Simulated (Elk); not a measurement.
**Core-level binding energy of Ru in TiRu**

```yaml
crystal:
  lattice:
    - [0.00000, 3.06700, 3.06700]
    - [3.06700, 0.00000, 3.06700]
    - [3.06700, 3.06700, 0.00000]
  atoms:
    - { symbol: Ti, position: [0.25000, 0.25000, 0.25000] }
    - { symbol: Ti, position: [0.75000, 0.75000, 0.75000] }
    - { symbol: Ru, position: [0.00000, 0.00000, 0.00000] }
    - { symbol: Ru, position: [0.50000, 0.50000, 0.50000] }
```

The cell is entry 1527977 of the Crystallography Open Database, unrelaxed.

All numbers are PBE results (scalar-relativistic) from Elk 11.2.3 (with local patches), with a Γ-centred 7×7×7 k mesh, Fermi–Dirac smearing of 0.082 eV, R·Kmax = 7, lmax = 8, sphere radii Ti 2.28, Ru 2.47 bohr, no spin polarisation. Methods: all-electron APW+lo with Dirac cores.

Elk's basis wasn't converged run by run.

Part or all of an electron is taken from a core state of atom 3 (Ru) and put into the lowest empty bands, so the cell stays neutral. The hole repeats at 4.3 Å and is shared by both spins, which makes its energy higher than that of a spin-polarised hole, most of all for deep s shells.

```tsv
hole	ground-state level below the Fermi level (eV)	ΔE per electron (eV)	level below the new Fermi level (eV)	valence charge drawn into the sphere (e)
0.50 in 3p3/2	436.56	441.38	446.21	0.578
1.00 in 3p3/2	436.56	446.08	455.38	1.160
1.00 in 3p1/2	458.78	468.73	?	1.162
```

Task: What belongs in the row "1.00 in 3p1/2", column "level below the new Fermi level (eV)"?

Result: 478.46.

Task: Which two entries should agree by Slater's transition-state argument, and do they?

Result: The level at half a hole and the energy of the whole hole: 446.21 against 446.08 eV, a difference of 0.13 eV. The whole hole costs 9.5 eV more than the depth of the ground-state level.

Task: What spin–orbit splitting do the two whole holes give?

Result: 22.65 eV, against 22.22 eV between the ground-state levels.

Timing: 4 timed runs behind this (inputs of 4 atoms) took 17 to 20 s of wall time each, on one thread of Arm Neoverse V1. Launch command: `OMP_NUM_THREADS=1 elk`. The hosts were shared with other jobs.
